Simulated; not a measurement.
# WSeS: further runs

Aim: see how the results for WSeS move with the level of theory and the settings. Levels: LDA, PBE, PBEsol. Tasks: relaxation of cell and atoms.

Program: an electronic-structure code. These are calculated values, not measurements. Logs are shortened: lines on timing, memory, paths and dates and some standing lists are left out, and cuts for length are marked.

## (1) The slab as given

The cell holds a slab with vacuum, 6 atoms: a = 3.248 Å, b = 3.248 Å, c = 22.773 Å, α = 90.00°, β = 90.00°, γ = 120.00°.

## (2) Relaxation of cell and atoms, LDA

Input file input.yaml:

```yaml
crystal:
  lattice:
    - [3.2478306547, 0.0, 0.0]
    - [-1.6239153274, 2.8127038542, 0.0]
    - [0.0, 0.0, 22.77338267]
  atoms:
    - { symbol: W, position: [0.3333333333, 0.6666666667, 0.4513228] }
    - { symbol: W, position: [0.0, 0.0, 0.15054715] }
    - { symbol: Se, position: [0.0, 0.0, 0.37720394] }
    - { symbol: Se, position: [0.0, 0.0, 0.52538137] }
    - { symbol: S, position: [0.3333333333, 0.6666666667, 0.21810246] }
    - { symbol: S, position: [0.3333333333, 0.6666666667, 0.08304627] }
hamiltonian:
  xc: lda
  pseudopotentials: { kind: paw }
kpoints:
  mp_grid: { grid: [9, 9, 2] }
scf:
  occupations: { method: fermi_dirac, width: 0.05 }
output:
  forces: true
  stress: true
  eigenvalues: true
relax:
  f_tol: 0.01
  max_steps: 40
  cell: { stress_tol: 0.05 }
```

Potentials or basis: built-in PAW.

The run is started by

```sh
$ dft run input.yaml --threads 2 --pin off --max-ram 5632MiB --backend cpu --events-out ev --progress --plain --runs-dir out
```

What it wrote:

```text
Warning: RAYON_NUM_THREADS=2 ignored (pool sized by the plan → 2); use --threads N
Engine: dft, aarch64-unknown-linux-gnu
Pseudopotentials: kind: paw
Pseudopotential: W, paw, valence charge 14, recommended cutoff 420 eV (normal), W.paw
Pseudopotential: Se, paw, valence charge 16, recommended cutoff 420 eV (normal), Se.paw
Pseudopotential: S, paw, valence charge 6, recommended cutoff 420 eV (normal), S.paw
Functional definition: SPW92
  exchange = slater_x
  correlation = pw_c
Crystal: 6 atoms, lattice volume = 208.039 Å³
Basis set: ecut = 420 eV, 4157 PW (Γ)
Bands: 44, of which v1, the nominal top of the filled ones, is band 36 counted from 1 (35 counted from 0)
Symmetry: 6 space group operations
Space group: P3m1 (ITA 156), of the structure as read, at distance tolerance 5.9e-5 Å
k-points: 24 of 162 (time reversal used)
Non-local potential: W, projectors of the file, l = 0: 3, l = 1: 2, l = 2: 2, l = 3: 1
Non-local potential: Se, projectors of the file, l = 0: 2, l = 1: 2, l = 2: 3, l = 3: 1
Non-local potential: S, projectors of the file, l = 0: 2, l = 1: 2, l = 2: 2
PAW form: soft (Blöchl's): semilocal exchange-correlation on the pseudo side does not see the compensation charge
PAW frozen core: W, regenerated for the run's functional, and the local potential with it (the file was generated under x = pbe(κ = 0.804, μ = 0.2195149727645171), c = pbe(β = 0.06672455060314922))
PAW frozen core: Se, regenerated for the run's functional, and the local potential with it (the file was generated under x = pbe(κ = 0.804, μ = 0.2195149727645171), c = pbe(β = 0.06672455060314922))
PAW frozen core: S, regenerated for the run's functional, and the local potential with it (the file was generated under x = pbe(κ = 0.804, μ = 0.2195149727645171), c = pbe(β = 0.06672455060314922))
PAW one-centre angular grid: W, 590 points (default); XC on 64 Gauss nodes
PAW one-centre angular grid: Se, 590 points (default); XC on 64 Gauss nodes
PAW one-centre angular grid: S, 110 points (default); XC on 64 Gauss nodes
Initial density: superposition of atomic densities (neutral atoms: chi_scale 0, normalization atom), corrected by the library's trained network
Initial wavefunctions: pseudopotential atomic-orbital guess
Functional: x = slater, c = lda
SCF iter   1: F=—  HF=-32769.582073 eV  |F-HF|=—  |Δ(HF+E_count)|=         —  Δρ=6.68e-3  dr2=1.72e-1  ethr=1.77e-3  ⟨swp⟩=9.0  Hψ=4687  notcnv=0
preconditioner: auto → Resta (q_TF=auto, 2.286 Å⁻¹)  ε∞=4.4  [insulator: Δε(μ)=0.778 eV  Ē_g=8.391 eV  σ=0.050 eV  W_gap=1.00  n_scr=34 (ndim 8)  ℏωp=15.4 eV  f_vac=0.434  D(μ)=0.00/eV (n_scr^D=0)  ε∞_Penn≈4.4  vacuum switching on, ρ_ref=5.1e-3 e/Å³]
SCF iter   2: F=—  HF=-32769.563681 eV  |F-HF|=—  |Δ(HF+E_count)|=   1.84e-2  Δρ=3.27e-3  dr2=2.39e-2  ethr=2.39e-4  ⟨swp⟩=3.0  Hψ=1873  notcnv=0  defer=44
SCF iter   3: F=—  HF=-32769.561324 eV  |F-HF|=—  |Δ(HF+E_count)|=   2.36e-3  Δρ=1.78e-3  dr2=3.28e-3  ethr=3.32e-5  ⟨swp⟩=2.0  Hψ=1355  notcnv=0  defer=44
SCF iter   4: F=—  HF=-32769.561890 eV  |F-HF|=—  |Δ(HF+E_count)|=   5.66e-4  Δρ=4.90e-4  dr2=1.82e-3  ethr=4.55e-6  ⟨swp⟩=2.2  Hψ=1448  notcnv=0  defer=44
SCF iter   5: F=—  HF=-32769.561731 eV  |F-HF|=—  |Δ(HF+E_count)|=   1.58e-4  Δρ=1.30e-4  dr2=6.70e-5  ethr=2.52e-6  ⟨swp⟩=2.0  Hψ=1214  notcnv=0  defer=44
SCF iter   6: F=—  HF=-32769.561647 eV  |F-HF|=—  |Δ(HF+E_count)|=   8.47e-5  Δρ=7.41e-5  dr2=4.95e-5  ethr=9.31e-8  ⟨swp⟩=2.5  Hψ=1744  notcnv=0  defer=44
SCF iter   7: F=—  HF=-32769.561642 eV  |F-HF|=—  |Δ(HF+E_count)|=   4.50e-6  Δρ=3.81e-5  dr2=4.98e-6  ethr=6.88e-8  ⟨swp⟩=2.0  Hψ=1230  notcnv=0  defer=44
SCF iter   8: F=—  HF=-32769.561641 eV  |F-HF|=—  |Δ(HF+E_count)|=   9.49e-7  Δρ=1.42e-5  dr2=1.33e-6  ethr=6.91e-9  ⟨swp⟩=2.4  Hψ=1544  notcnv=0  defer=44
SCF iter   9: F=—  HF=-32769.561641 eV  |F-HF|=—  |Δ(HF+E_count)|=   3.90e-8  Δρ=4.56e-6  dr2=1.01e-7  ethr=1.39e-10  ⟨swp⟩=11.3  Hψ=5385  notcnv=0
SCF iter  10: F=-32769.561641 eV  HF=-32769.561641 eV  |F-HF|=3.45e-9  |Δ(HF+E_count)|=   1.18e-8  Δρ=1.21e-6  dr2=7.65e-9  ethr=1.39e-10  ⟨swp⟩=4.7  Hψ=3721  notcnv=0
SCF 1 converged in 10 iterations: F = -32769.561641 eV  dr2 = 7.65e-9
relax step   1: F+E_penalty+E_count = -32769.56164141 eV  Δ(F+E_penalty+E_count) = +0.000e0 eV  max|allowed force component| = 3.977e-1 eV/Å  Δτ_max = 0.0000 Å  P = -3.109 GPa  Ω = 208.039 Å³  (10 SCF iters, dr2 threshold 1.00e-7 eV, accepted)
[... 95 lines left out ...]
SCF iter   1: F=—  HF=-32769.694971 eV  |F-HF|=—  |Δ(HF+E_count)|=         —  Δρ=1.44e-4  dr2=4.93e-5  ethr=7.06e-8  ⟨swp⟩=3.2  Hψ=4717  notcnv=0
preconditioner: auto → Resta (q_TF=auto, 2.316 Å⁻¹)  ε∞=4.4  [insulator: Δε(μ)=1.060 eV  Ē_g=8.704 eV  σ=0.050 eV  W_gap=1.00  n_scr=34 (ndim 8)  ℏωp=16.1 eV  f_vac=0.427  D(μ)=0.00/eV (n_scr^D=0)  ε∞_Penn≈4.4  vacuum switching on, ρ_ref=5.5e-3 e/Å³]
SCF iter   2: F=—  HF=-32769.694964 eV  |F-HF|=—  |Δ(HF+E_count)|=   7.27e-6  Δρ=6.65e-5  dr2=1.19e-5  ethr=6.85e-8  ⟨swp⟩=2.0  Hψ=1269  notcnv=0
SCF iter   3: F=—  HF=-32769.694962 eV  |F-HF|=—  |Δ(HF+E_count)|=   1.60e-6  Δρ=4.03e-5  dr2=2.58e-6  ethr=1.65e-8  ⟨swp⟩=2.0  Hψ=1245  notcnv=0
SCF iter   4: F=—  HF=-32769.694962 eV  |F-HF|=—  |Δ(HF+E_count)|=   3.45e-7  Δρ=1.77e-5  dr2=9.50e-7  ethr=3.59e-9  ⟨swp⟩=2.1  Hψ=1358  notcnv=0
SCF iter   5: F=-32769.694962 eV  HF=-32769.694962 eV  |F-HF|=1.36e-8  |Δ(HF+E_count)|=   1.59e-7  Δρ=4.13e-6  dr2=3.73e-8  ethr=1.48e-10  ⟨swp⟩=5.5  Hψ=5001  notcnv=0
SCF 8 converged in 5 iterations: F = -32769.694962 eV  dr2 = 3.73e-8
relax step   8: F+E_penalty+E_count = -32769.69496156 eV  Δ(F+E_penalty+E_count) = -7.381e-5 eV  max|allowed force component| = 8.771e-4 eV/Å  Δτ_max = 0.0032 Å  P = -0.001 GPa  Ω = 192.354 Å³  energy of the carried Pulay correction = +1.724e-3 eV  (5 SCF iters, dr2 threshold 1.07e-7 eV, accepted)
Initial wavefunctions: pseudopotential atomic-orbital guess (no wavefunctions were taken with the density)
iter 1 solved again at ethr=1.76e-7 eV; its pass at ethr=3.10e-3 eV (dr2=1.26e-4 eV) is discarded
SCF iter   1: F=—  HF=-32769.693459 eV  |F-HF|=—  |Δ(HF+E_count)|=         —  Δρ=7.25e-5  dr2=1.39e-6  ethr=1.76e-7  ⟨swp⟩=4.5  Hψ=8208  notcnv=0
preconditioner: auto → Resta (q_TF=auto, 2.316 Å⁻¹)  ε∞=4.4  [insulator: Δε(μ)=1.061 eV  Ē_g=8.704 eV  σ=0.050 eV  W_gap=1.00  n_scr=34 (ndim 8)  ℏωp=16.1 eV  f_vac=0.427  D(μ)=0.00/eV (n_scr^D=0)  ε∞_Penn≈4.4  vacuum switching on, ρ_ref=5.5e-3 e/Å³]
SCF iter   2: F=—  HF=-32769.693345 eV  |F-HF|=—  |Δ(HF+E_count)|=   1.14e-4  Δρ=3.83e-5  dr2=4.72e-7  ethr=1.93e-9  ⟨swp⟩=2.6  Hψ=1945  notcnv=0
SCF iter   3: F=—  HF=-32769.693346 eV  |F-HF|=—  |Δ(HF+E_count)|=   6.61e-8  Δρ=1.09e-5  dr2=1.07e-7  ethr=6.56e-10  ⟨swp⟩=2.0  Hψ=1573  notcnv=0
SCF iter   4: F=—  HF=-32769.693346 eV  |F-HF|=—  |Δ(HF+E_count)|=   7.89e-9  Δρ=3.04e-6  dr2=3.13e-8  ethr=1.48e-10  ⟨swp⟩=2.8  Hψ=1923  notcnv=0
SCF iter   5: F=—  HF=-32769.693346 eV  |F-HF|=—  |Δ(HF+E_count)|=   3.70e-9  Δρ=6.20e-7  dr2=8.99e-10  ethr=4.35e-11  ⟨swp⟩=2.1  Hψ=1262  notcnv=0
SCF iter   6: F=—  HF=-32769.693346 eV  |F-HF|=—  |Δ(HF+E_count)|=  3.64e-11  Δρ=2.31e-7  dr2=8.24e-10  ethr=1.25e-12  ⟨swp⟩=2.5  Hψ=1554  notcnv=0
SCF iter   7: F=-32769.693346 eV  HF=-32769.693346 eV  |F-HF|=0.00e0  |Δ(HF+E_count)|=  3.64e-11  Δρ=9.10e-8  dr2=4.17e-11  ethr=1.00e-12  ⟨swp⟩=6.1  Hψ=4894  notcnv=0
SCF 9 converged in 7 iterations: F = -32769.693346 eV  dr2 = 4.17e-11
relax step   9: F+E_penalty+E_count = -32769.69334552 eV  Δ(F+E_penalty+E_count) = +1.616e-3 eV  max|allowed force component| = 5.639e-4 eV/Å  Δτ_max = 0.0000 Å  P = -0.003 GPa  Ω = 192.354 Å³  stress off target by 3.81e-3 GPa  SCF on the basis re-selected at this cell (its energy is not comparable with the rows above)  (7 SCF iters)
basis re-selected at this cell: Δ(F+E_penalty+E_count) = +1.616e-3 eV, ΔP = -0.002 GPa vs the last step (what re-selecting the basis moved, of the pressure what is left beyond the Pulay correction that the steps carried, after the strain that the cell walked since its last selection, with what the two solves' SCF thresholds leave and, on support functions, any second-order correction that the steps lacked; it is no measure of the basis error at this ecutwfc). The dense FFT grid was sized anew with the basis: this SCF ran on 24×24×150 points, the steps before it on 24×24×160, so part of this shift can come from that change (see relax.cell in the input reference). This SCF's stress stands 3.81e-3 GPa from its target on what of the cell is left free (relax.cell.stress_tol is 5.00e-2 GPa) and its largest allowed force component is 5.64e-4 eV/Å (relax.f_tol is 1.00e-2 eV/Å): within both
SCF converged after 7 iterations
Free energy (F): -32769.693346 eV
Harris-Foulkes:  -32769.693346 eV  (|F-HF|=0.00e0)
Internal energy: -32769.693344 eV  (E = F + TS)
E sigma→0 (E₀):  -32769.693345 eV
Entropy (-TS):   -0.000002 eV (-0.000 meV/atom)
Fermi energy:    5.409746 eV
--- Per-component energies (eV) ---
  E_band       = -1564.904214
  E_kinetic    = 1363.394820
  E_local      = -53311.942166  (includes V_loc(G=0)·N_el)
  E_nonlocal   = -1105.681565
  E_hartree    = 26095.317955
  E_xc         = -934.006688
  E_vxc        = -855.781373  (∫ρ·V_xc dr)
  E_paw        = -21411.464598  (= ΣΔE_a)
  E_vpaw       = 154.471283  (= ΣTr[D̂ρ^β])
  E_aug_tail   = -0.001345  (compensation charges beyond the density's cutoff)
  E_ewald      = 16529.382818
  E_core_change = 5.307425  (= ΣΔE_core)
  E_smearing   = -0.000002  (= −TS)
  E_closure    = 0.000000  (closes the sum)
  Σ components = -32769.693346   (vs F -32769.693346, Δ=0.00e0)
--- Forces (eV/Å), atoms counted from 1 ---
  atom   1  W      0.00000000    -0.00000000     0.00014958
  atom   2  W     -0.00000000     0.00000000     0.00037478
  atom   3  Se    -0.00000000     0.00000000    -0.00050916
  atom   4  Se    -0.00000000     0.00000000    -0.00018948
  atom   5  S      0.00000000    -0.00000000     0.00000038
  atom   6  S      0.00000000     0.00000000     0.00050242
  max |Σ_I F_I| component: 3.29e-4 eV/Å
--- Stress (GPa, compression-positive) ---
       -0.002371       0.000000      -0.000000
        0.000000      -0.002371       0.000000
       -0.000000       0.000000      -0.003805
  P = ⅓ Tr σ = -0.0028 GPa (-0.028 kbar)
--- Band table (eV; the first three rows and the last of 24) ---
  k-point 0: bands = ["-69.6374", "-68.8861", "-42.7842", "-42.7842", "-42.7764", "-42.7764", "-42.7581", "-42.7581", "-42.7481", "-42.7462", "-42.7462", "-42.7344", "-33.9183", "-33.7676", "-33.7676", "-33.2480", "-32.9969", "-32.9969", "-10.5707", "-10.3115", "-9.0895", "-8.7282", "-2.3146", "-1.5637", "1.2369", "1.2369", "1.6852", "2.5148", "2.5148", "2.6798", "2.6798", "2.9270", "3.9177", "3.9177", "4.0514", "4.8499", "7.1232", "7.1232", "7.3752", "7.3752", "8.2013", "8.2013", "8.3480", "8.3480"]
  k-point 1: bands = ["-69.6374", "-68.8861", "-42.7842", "-42.7842", "-42.7764", "-42.7764", "-42.7581", "-42.7581", "-42.7481", "-42.7462", "-42.7462", "-42.7344", "-33.9184", "-33.7676", "-33.7676", "-33.2480", "-32.9969", "-32.9969", "-10.5707", "-10.3116", "-9.0895", "-8.7282", "-2.3146", "-1.5637", "1.2369", "1.2369", "1.6852", "2.5148", "2.5148", "2.6798", "2.6798", "2.9270", "3.9177", "3.9177", "4.0514", "4.8499", "7.1232", "7.1232", "7.3752", "7.3752", "8.2013", "8.2013", "8.3480", "8.3480"]
  k-point 2: bands = ["-69.6354", "-68.8841", "-42.7842", "-42.7834", "-42.7765", "-42.7757", "-42.7584", "-42.7582", "-42.7477", "-42.7465", "-42.7463", "-42.7340", "-33.9110", "-33.8081", "-33.7770", "-33.2398", "-33.0368", "-33.0061", "-10.3660", "-10.1021", "-8.9805", "-8.6567", "-2.0754", "-1.3067", "0.7493", "1.2973", "1.4382", "2.1006", "2.1248", "2.2130", "2.8890", "3.0219", "3.5793", "3.8269", "4.0468", "4.5884", "6.9844", "7.0298", "7.1854", "7.4960", "7.5816", "7.8258", "8.0867", "8.5215"]
  k-point 23: bands = ["-69.6184", "-68.8672", "-42.7813", "-42.7801", "-42.7733", "-42.7724", "-42.7604", "-42.7596", "-42.7485", "-42.7478", "-42.7446", "-42.7308", "-34.0215", "-33.9853", "-33.8474", "-33.2455", "-33.2111", "-33.1682", "-8.0834", "-7.9280", "-7.6360", "-7.6021", "-1.6113", "-1.1764", "-0.8609", "-0.6891", "-0.2882", "0.2822", "0.3196", "0.8303", "1.2905", "1.3137", "2.0658", "2.3702", "4.1915", "4.8725", "5.9330", "6.9175", "7.2081", "7.9223", "8.2952", "8.5860", "9.7208", "10.1998"]
--- Relaxed structure (8 steps of the walk, 7 accepted, 1 SCFs on fresh bases) ---
  F+E_penalty+E_count = -32769.69334552 eV   max|allowed force component| = 5.639e-4 eV/Å   (the final SCF, on the basis selected at the relaxed cell)
  cell:  # Å, volume = 192.3538 Å³
    - [3.185080618557274, 2.8309686795891365e-11, -1.407529878322031e-33]
    - [-1.5925403093031543, 2.758360728757898, -2.760903955174895e-35]
    - [-9.86942360794004e-33, -5.921654164764025e-33, 21.89420435707501]
  atoms:
    - { symbol: W, position: [0.3333333333333333, 0.6666666666666665, 0.4434141547962688] }
    - { symbol: W, position: [-2.420419236168624e-33, -3.7007434155248937e-17, 0.15845204084337808] }
    - { symbol: Se, position: [-1.55403486570867e-33, -3.7007434155248937e-17, 0.36611635300449613] }
    - { symbol: Se, position: [-9.096760532078029e-34, -3.7007434155248937e-17, 0.5205631945511748] }
    - { symbol: S, position: [0.3333333333333333, 0.6666666666666665, 0.2288767700937509] }
    - { symbol: S, position: [0.3333333333333333, 0.6666666666666665, 0.08818147671093089] }
```

Wall time 91 s (2 threads of Arm Neoverse V2, shared host); peak memory 0.53 GiB.

Results:

```yaml
Free_energy: -32769.6933 eV
Relaxed_volume: 32.06 Å³/atom
Relaxed_cell: a = 3.185 Å, b = 3.185 Å, c = 21.894 Å, α = 90.00°, β = 90.00°, γ = 120.00°
Space_group_after_relaxing_to_0.05_Å: P3m1 (No. 156)
Energy_gained_by_relaxing: 22.0 meV/atom
Ionic_steps: 8
Band_gap_on_the_k_mesh: 1.06 eV, direct
```

The path:
| step | energy change (eV) | largest force (eV/Å) | volume (Å³) |
| --- | --- | --- | --- |
| 1 | 0.0000 | 0.3979 | 208.04 |
| 2 | -0.1079 | 0.1620 | 198.58 |
| 3 | -0.1272 | 0.0590 | 194.62 |
| 4 | -0.1296 | 0.0511 | 194.07 |
| 5 | -0.1331 | 0.0134 | 192.71 |
| 6 | -0.1332 | 0.0413 | 192.31 |
| 7 | -0.1333 | 0.0010 | 192.35 |
| 8 | -0.1317 | 0.0005 | 192.35 |

Final structure:
```
CELL_PARAMETERS angstrom
3.18508 0.00000 0.00000
-1.59254 2.75836 0.00000
0.00000 0.00000 21.89420
ATOMIC_POSITIONS crystal
W 0.33333 0.66667 0.44341
W 0.00000 0.00000 0.15845
Se 0.00000 0.00000 0.36612
Se 0.00000 0.00000 0.52056
S 0.33333 0.66667 0.22888
S 0.33333 0.66667 0.08818
```

Caveat: odd divisions of the mesh miss points on the zone boundary, where band edges often lie, so the gap on the mesh can be too wide; the plane-wave basis is chosen anew once the cell has moved, so the energies of steps on either side of that aren't comparable; spin-orbit coupling is left out, which moves the levels of the heavy elements; the PAW data sets come from PBE, with cores solved anew for the run's functional, which leaves a small shift of forces and pressure.

[end of part 1 of 2]
